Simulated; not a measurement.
# Random displacements in ZrS$_{2}$

Computed with an electronic-structure code, DFT LDA, scalar-relativistic, plane waves, PAW. The runs took a 420 eV cutoff, a Γ-centred 6×6×6 mesh and Gaussian smearing (0.05 eV). No spin polarisation. Energies are free energies at this smearing, counted from the undisturbed cell; pressure is positive in compression.

Zero of the scan (as given, not relaxed at this level):

```yaml
crystal:
  lattice:
    - [1.81500, 3.14367, -5.85000]
    - [1.81500, 3.14367, 5.85000]
    - [3.63000, -6.28734, 0.00000]
  atoms:
    - { symbol: Zr, position: [0.00000, 0.00000, 0.50000] }
    - { symbol: Zr, position: [0.00000, 0.00000, 0.00000] }
    - { symbol: Zr, position: [0.50000, 0.50000, 0.50000] }
    - { symbol: Zr, position: [0.50000, 0.50000, 0.00000] }
    - { symbol: S, position: [0.04207, 0.29127, 0.33333] }
    - { symbol: S, position: [0.04207, 0.29127, 0.83333] }
    - { symbol: S, position: [0.54207, 0.79127, 0.33333] }
    - { symbol: S, position: [0.54207, 0.79127, 0.83333] }
    - { symbol: S, position: [0.95793, 0.70873, 0.66667] }
    - { symbol: S, position: [0.95793, 0.70873, 0.16667] }
    - { symbol: S, position: [0.45793, 0.20873, 0.66667] }
    - { symbol: S, position: [0.45793, 0.20873, 0.16667] }
```

The cell holds layers and no dispersion correction was added, so their binding is poorly described.

The atoms are displaced (Å, in the unstrained cell):

| atom | ux | uy | uz |
| --- | --- | --- | --- |
| Zr1 | -0.064 | 0.422 | -0.351 |
| Zr2 | 0.403 | 0.200 | 0.385 |
| Zr3 | 0.023 | 0.403 | -0.317 |
| Zr4 | 0.569 | -0.180 | 0.293 |
| S5 | -0.399 | 0.089 | -0.176 |
| S6 | -0.260 | 0.190 | 0.112 |
| S7 | 0.044 | -0.560 | -0.101 |
| S8 | -0.271 | -0.189 | -0.311 |
| S9 | 0.413 | -0.354 | -0.032 |
| S10 | -0.020 | 0.087 | -0.212 |
| S11 | -0.237 | -0.087 | 0.253 |
| S12 | -0.200 | -0.019 | 0.455 |

Strain (Voigt, engineering shear): (0.0281, -0.0156, 0.0300, 0.0390, -0.0060, -0.0043).

Problem. What are the energy change, the stress and the forces?

Solution. ΔE = 1313.3 meV/atom; stress (xx, yy, zz, yz, xz, xy; compression positive) (22.19, 16.96, 19.67, -9.99, 4.00, -7.99) GPa; gap on the mesh 0.54 eV.
```tsv
atom	Fx (eV/Å)	Fy	Fz
Zr1	-5.74	-5.24	5.13
Zr2	-23.33	13.76	-7.18
Zr3	5.04	-7.20	-5.26
Zr4	-5.02	5.15	-1.89
S5	15.78	-16.73	13.79
S6	0.93	-0.58	-0.87
S7	2.55	2.38	7.41
S8	0.79	0.04	0.19
S9	-2.08	1.38	0.59
S10	-1.19	-0.35	0.93
S11	8.61	3.04	-5.06
S12	3.64	4.35	-7.80
```

Cost: 1 run of about 3.5 core-minutes, on Arm Neoverse V2 (shared hosts).